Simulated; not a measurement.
Band structure of YCuO2

```yaml
crystal:
  lattice:
    - [1.76533, 1.01921, 5.67273]
    - [-1.76533, 1.01921, 5.67273]
    - [0.00000, -2.03843, 5.67273]
  atoms:
    - { symbol: Y, position: [0.50000, 0.50000, 0.50000] }
    - { symbol: Cu, position: [0.00000, 0.00000, 0.00000] }
    - { symbol: O, position: [0.10644, 0.10644, 0.10644] }
    - { symbol: O, position: [0.89356, 0.89356, 0.89356] }
```

Atom numbers follow the list: Y1, Cu2, O3, O4.

Structure from Materials Project entry mp-6972 (possibly hypothetical), not relaxed further.

Theory: DFT, PBEsol, all-electron LAPW, scalar-relativistic.

Settings: a Γ-centred 10×10×10 k mesh, Fermi–Dirac smearing of 0.03 eV, basis error target 1 meV/atom, no spin polarisation.

Points in fractions of the reciprocal vectors of this cell: Γ (0, 0, 0), T (0.5, 0.5, 0.5), H2 (0.812, 0.188, 0.5), H0 (0.5, -0.188, 0.188), L (0.5, 0, 0), S0 (0.344, -0.344, 0), S2 (0.656, 0, 0.344), F (0.5, 0, 0.5). The path joins them by straight lines in the order Γ–T–H2–H0–L–Γ–S0–S2–F; legs that retrace an earlier one aren't tabulated. Energies are in eV from the top of the valence band.

**Question.** Metal or insulator at this level of theory?

**Answer.** An insulator or semiconductor: gap 2.60 eV, indirect from T (0.5, 0.5, 0.5) to L (0.5, 0, 0) (the direct gap is only 0.05 eV larger).

**Question.** Tabulate bands 28 to 35, counted from the lowest band of the run, along the path.

**Answer.** 
```csv
k (1/Å),point,band 28,band 29,band 30,band 31,band 32,band 33,band 34,band 35
0.00,Γ,-2.02,-1.07,-1.07,-0.68,-0.68,2.67,4.85,4.85
0.14,,-2.16,-1.07,-1.07,-0.55,-0.55,2.80,4.84,4.84
0.28,,-2.30,-1.07,-1.07,-0.29,-0.29,3.16,4.82,4.82
0.42,,-2.25,-1.07,-1.07,-0.08,-0.08,3.63,4.58,4.80
0.55,T,-2.22,-1.06,-1.06,0.00,0.00,4.09,4.11,4.79
0.83,,-1.98,-1.09,-1.02,-0.12,-0.05,3.74,4.44,4.71
1.11,,-1.31,-1.13,-0.82,-0.31,-0.17,3.27,4.63,4.64
1.39,,-1.13,-0.98,-0.45,-0.33,-0.21,3.43,4.24,4.79
1.66,H2,-1.05,-0.96,-0.46,-0.25,-0.07,3.65,4.45,5.04
1.76,,-1.04,-0.97,-0.47,-0.23,-0.07,3.60,4.49,5.04
1.86,,-1.04,-0.98,-0.48,-0.21,-0.07,3.58,4.50,5.01
1.96,,-1.04,-0.97,-0.47,-0.23,-0.07,3.60,4.49,5.04
2.06,H0,-1.05,-0.96,-0.46,-0.25,-0.07,3.65,4.45,5.04
2.22,,-1.05,-0.97,-0.40,-0.23,-0.04,3.27,4.62,5.00
2.39,,-1.20,-0.89,-0.31,-0.22,-0.04,2.93,4.64,4.85
2.56,,-1.33,-0.82,-0.22,-0.22,-0.05,2.69,4.35,5.28
2.73,L,-1.38,-0.79,-0.21,-0.18,-0.05,2.60,4.24,5.58
2.99,,-1.38,-0.83,-0.55,-0.26,-0.23,3.09,4.28,5.30
3.25,,-1.51,-1.03,-0.93,-0.45,-0.44,3.30,4.36,5.41
3.51,,-1.85,-1.08,-1.03,-0.62,-0.61,2.91,4.61,5.08
3.77,Γ,-2.02,-1.07,-1.07,-0.68,-0.68,2.67,4.85,4.85
4.08,,-1.80,-1.09,-1.01,-0.63,-0.59,2.98,4.57,5.14
4.38,,-1.33,-1.12,-0.79,-0.52,-0.35,3.38,4.49,5.12
4.69,,-1.09,-1.01,-0.42,-0.30,-0.18,3.19,4.74,5.01
4.99,S0,-1.04,-0.98,-0.48,-0.21,-0.07,3.58,4.50,5.01
5.09,,-1.03,-0.98,-0.46,-0.22,-0.07,3.54,4.54,5.08
5.18,,-1.03,-0.99,-0.45,-0.24,-0.06,3.52,4.54,5.23
5.28,,-1.03,-0.98,-0.46,-0.22,-0.07,3.54,4.54,5.08
5.37,S2,-1.04,-0.98,-0.48,-0.21,-0.07,3.58,4.50,5.01
5.51,,-1.14,-0.91,-0.54,-0.29,-0.09,3.97,4.10,4.89
5.65,,-1.28,-0.85,-0.60,-0.36,-0.10,3.77,4.24,4.83
5.79,,-1.40,-0.81,-0.63,-0.42,-0.12,3.56,4.24,4.94
5.92,F,-1.46,-0.79,-0.64,-0.44,-0.13,3.48,4.21,5.01
```

The run behind this (4 atoms in its input) took 3.6 min of wall time on one thread (processor not recorded). The program was a development build.
